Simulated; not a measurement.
Runs of the program on Ti2Mo3. The cell holds a slab with vacuum, 5 atoms: a = 2.848 Å, b = 2.848 Å, c = 23.501 Å, α = 90.00°, β = 90.00°, γ = 111.95°.

| task | level | cell | cutoff (eV) | basis error allowed | gap on the mesh (eV) | largest force (eV/Å) | work function (eV) |
| --- | --- | --- | --- | --- | --- | --- | --- |
| single point | PBE | the (0 0 1) slab of TiMo, cut from the database cell, not relaxed | 255 | 0.001 eV/atom | none | 0.24 | 4.76 |
| single point | PBEsol | as given | 235 | 0.002 eV/atom | none | (a) | 4.87 |
| single point | PBE | as given | 236 | 0.002 eV/atom | none | 0.24 | 4.76 |
| single point | LDA | as given | 235 | 0.002 eV/atom | none | 0.72 | 5.06 |
| projected density of states | PBE | the (0 0 1) slab of TiMo, cut from the database cell, not relaxed | 236 | 0.002 eV/atom | - | 0.24 | 4.76 |

Alike in all rows: potentials or basis all-electron LAPW, scalar-relativistic; no spin polarisation; k mesh 10 × 10 × 1; smearing fermi-dirac 0.05 eV.

**Question.** Estimate the missing entries.

**Answer.** (a) 0.48.

Caveats: the density of states is complete only up to the lowest level of the last band computed (some runs).

A k mesh can miss the band edges, and the runs leave out spin-orbit coupling on Mo.

A gap of «none» marks a metal or a gap under the smearing width.

Cost: 5 timed runs behind this (inputs of 5 atoms) needed 25 to 36 s of wall time each (median 27 s), on 8 threads of Intel Xeon at 2.5 GHz (Skylake/Cascade Lake). Of these: LDA single point, 25 s; PBEsol single point, 25 s; PBE single point (2 runs), 27 to 34 s each. Each time covers all that its run computed. The hosts were shared, and the program was a development build.
